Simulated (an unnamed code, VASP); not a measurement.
**InP: VASP beside the unnamed code**

The input INCAR:

```
PREC     = Accurate       # precision mode
ENCUT    = 520            # plane-wave cutoff, eV
EDIFF    = 1E-7           # SCF threshold, eV
ISMEAR   = 0              # smearing method
SIGMA    = 0.05           # smearing width, eV
LREAL    = F              # projectors in reciprocal space
LASPH    = T              # aspherical terms in the spheres
NELM     = 100            # most SCF steps
ALGO     = Normal         # electronic algorithm
ISIF     = 2              # what is computed and relaxed
LWAVE    = F              # write WAVECAR
LCHARG   = T              # write CHGCAR
GGA      = PS             # functional
LELF     = T              # ELF
LVHAR    = T            
NBANDS   = 26             # bands
```

File KPOINTS:

```
regular mesh
0
Gamma
  9 9 4
```

File POSCAR:

```
InP
1.0
    4.1486853876      0.0000000000      0.0000000000
   -2.0743426938      3.5928669380      0.0000000000
    0.0000000000      0.0000000000      6.8109862059
In P
2 2
Direct
    0.6666666667      0.3333333333      0.5002244452
    0.3333333333      0.6666666667      0.0002244452
    0.6666666667      0.3333333333      0.8747765548
    0.3333333333      0.6666666667      0.3747765548
```

Input for the unnamed code:

```yaml
crystal:
  lattice:
    - [4.1486853876, 0.0, 0.0]
    - [-2.0743426938, 3.592866938, 0.0]
    - [0.0, 0.0, 6.8109862059]
  atoms:
    - { symbol: In, position: [0.6666666667, 0.3333333333, 0.5002244452] }
    - { symbol: In, position: [0.3333333333, 0.6666666667, 0.0002244452] }
    - { symbol: P, position: [0.6666666667, 0.3333333333, 0.8747765548] }
    - { symbol: P, position: [0.3333333333, 0.6666666667, 0.3747765548] }
basis:
  ecutwfc: 420
kpoints:
  mp_grid: { grid: [9, 9, 4] }
hamiltonian:
  xc: pbesol
scf:
  occupations: { method: gaussian, width: 0.05 }
output:
  forces: true
  stress: true
  eigenvalues: true
```

Measurements of this composition are mostly on another form, of space group No. 216.

Alike in both runs: task single point; functional PBEsol; k mesh 9 × 9 × 4; occupations gaussian, width 0.05 eV; no spin polarisation.

|  | VASP | unnamed code |
| --- | --- | --- |
| version | VASP 6.6.1 | unnamed code |
| potentials or method | VASP PAW PBE potentials, release 64 (In_d, P) | scalar-relativistic, plane waves, PAW |
| plane-wave cutoff (eV) | 520 | 420 |
| valence electrons in the cell | 36 | 36 |

```tsv
	VASP	unnamed code	unnamed code less VASP
gap on the k mesh at the Fermi level (eV)	0.63	0.63	+0.002
least direct gap on the mesh (eV)	0.63	0.63	+0.002
pressure (GPa)	0.0	0.0	+0.01
```

Caveats: the PAW data sets were made with another functional, which shifts forces and pressure a little (VASP); spin-orbit coupling is left out, which moves the levels of the heavy elements. PBEsol gaps usually lie below the measured ones, often by a third to a half.

Time and hardware:

|  | VASP | unnamed code |
| --- | --- | --- |
| wall time | not given | 8.4 s |
| run on | 1 core | 1 thread |
| processor | Intel Xeon 6975P-C (Granite Rapids) | Arm Neoverse V1 |
| launch command | `mpirun -np 1 vasp_std > vasp.out` | `dft run input.yaml --threads 1 --pin off --max-ram 2048MiB --backend cpu --events-out ev --progress --plain --runs-dir out` |

Each time is that of a single run on a host shared with other jobs, which can slow it. A time includes anything else that the run computed. The unnamed code was a development build. These times show the scale of the cost.
